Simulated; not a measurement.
## TaO2: equation of state with PBE

TaO2:

```xyz
6
Lattice="5.0071 0.0000 0.0000 0.0000 5.0071 0.0000 0.0000 0.0000 2.8761" Properties=species:S:1:pos:R:3 pbc="T T T"
Ta    2.5036    2.5036    0.0000
Ta    0.0000    0.0000    1.4381
O     3.9320    3.9320    0.0000
O     1.0752    1.0752    0.0000
O     1.4284    3.5787    1.4381
O     3.5787    1.4284    1.4381
```

The cell comes from a database or a generator and needn't be the stable form of this composition.

```
Program             : unnamed code
Task                : equation of state
Functional          : PBE
Potentials or basis : built-in PAW
Cutoff              : 420 eV
Density cutoff      : 1680 eV
k mesh              : 6 × 6 × 9
Occupations         : fermi-dirac, width 0.05 eV
Spin                : no spin polarisation
```

The equilibrium volume is 11.96 Å³/atom and the bulk modulus at fixed shape and positions is 257 GPa. The pressure derivative of the bulk modulus is 4.5.

Energy against volume, from the lowest point:
| volume (Å³/atom) | energy (meV/atom) |
| --- | --- |
| 11.297 | 32.36 |
| 11.537 | 12.46 |
| 11.778 | 1.99 |
| 12.018 | 0.00 |
| 12.258 | 5.52 |
| 12.499 | 17.82 |
| 12.739 | 36.20 |

All runs of the series together: 28 s on 2 threads of Arm Neoverse V1, on a shared host.

Caveat: the cell was scaled at fixed shape and fractional positions, which overstates the stiffness of a crystal with free parameters, most of all of layers and chains. The run has no spin-orbit coupling, so splittings on Ta are missing.
